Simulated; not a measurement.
Write a Python script for the program's Python interface that makes a calculation of the dielectric tensor and Born charges of Mg₃ZnO₄, space group Pm-3m. Settings: PBEsol, PAW, the default cutoff (420 eV here), 4×4×4 k-points, fixed occupations.

Contents of `mg3zno4.extxyz`:
```text
8
Lattice="4.28007775 0.0 0.0 0.0 4.28007775 0.0 0.0 0.0 4.28007775" Properties=species:S:1:pos:R:3 pbc="T T T"
Mg    0.00000000    2.14003888    2.14003888
Mg    2.14003888    0.00000000    2.14003888
Mg    2.14003888    2.14003888    0.00000000
Zn    0.00000000    0.00000000    0.00000000
O     2.14003888    0.00000000    0.00000000
O     2.14003888    2.14003888    2.14003888
O     0.00000000    0.00000000    2.14003888
O     0.00000000    2.14003888    0.00000000
```

The script, `mg3zno4.py`:
```python
"""High-frequency dielectric tensor and Born charges of Mg3ZnO4."""

import dft as az
import numpy as np

crystal = az.Crystal.from_extxyz("mg3zno4.extxyz")

# an insulator: whole occupations
calculation = (
    crystal.calculation()
    .functional("pbesol")
    .kpoints(4, 4, 4, center="gamma")
    .scf(tolerance=1e-07)
    .occupations("fixed")
    .dielectric()
)
out = calculation.run()
response = out.dielectric
eps = np.asarray(response.eps_inf)

print("eps_inf")
print(np.round(eps, 3) + 0.0)
for site, z in zip(out.lattice.sites, response.zstar_e):
    print(f"{site.symbol:2s} Z* trace/3 = {np.trace(z) / 3:+.3f} e")
print(f"charge neutrality missed by {response.zstar_sum_residual_pre_e:.4f} e before the sum rule")
```

```console
$ python mg3zno4.py
DeckWarning: basis.ecutwfc = 420 eV, auto-derived from the records' recommended cutoffs: set by Mg (normal level)
eps_inf
[[3.867 0.    0.   ]
 [0.    3.867 0.   ]
 [0.    0.    3.867]]
Mg Z* trace/3 = +2.015 e
Mg Z* trace/3 = +2.015 e
Mg Z* trace/3 = +2.015 e
Zn Z* trace/3 = +2.392 e
O  Z* trace/3 = -2.153 e
O  Z* trace/3 = -1.980 e
O  Z* trace/3 = -2.153 e
O  Z* trace/3 = -2.153 e
charge neutrality missed by 0.0017 e before the sum rule
```
(Warnings from the package without file and line.)

Caveats:
- The Fermi level of a run with fixed occupations marks the highest occupied state on its mesh, not mid-gap.
- Pressure is positive in compression.
- This cell is a computed structure, which may not be the phase found in nature.
- This is the electronic (clamped-ion) response; a semilocal gap that is too small tends to raise it. 
- Timing: 42 s on 1 thread of Arm Neoverse V2, with other jobs on the host, peak memory 0.64 GiB.

(Lines on the test bed's own set-up are left out of the output.)
